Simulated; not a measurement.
Crystal: TiPt.

```
Pt Ti
1.0
     3.19200    0.00000    0.00000
     0.00000    3.19200    0.00000
     0.00000    0.00000    3.19200
Pt Ti
1 1
Direct
  0.00000 0.00000 0.00000
  0.50000 0.50000 0.50000
```

Base run:

| Property | Result |
| --- | --- |
| Program | unnamed code |
| Functional | PBEsol |
| Potentials or basis | built-in PAW |
| Cutoff | 420 eV (not typed: the program's choice for these potentials) |
| k mesh | 6 × 6 × 6 |
| Occupations | fermi-dirac, width 0.05 eV |
| Spin | spin-orbit coupling, no magnetisation |

Its results: band gap on the k mesh none (metal or under the smearing width); pressure -9.7 GPa.

Question: The run is repeated on the same cell with these changes: functional from PBEsol to LDA. What comes out?

Answer: Band gap on the k mesh none (metal or under the smearing width); pressure -14.3 GPa.

LDA binds more tightly than PBEsol, so the same cell stands under less pressure.

Caveats: the PAW data sets come from PBE, with cores solved anew for the run's functional, which leaves a small shift of forces and pressure.

Wall-clock times with 2 atoms in the input: LDA band structure with spin-orbit coupling, 14 s; PBEsol band structure with spin-orbit coupling, 18 s. They ran on 2 threads of Intel Xeon at 2.5 GHz (Skylake/Cascade Lake). Each time covers all that its run computed. The hosts were shared, and the program was a development build.
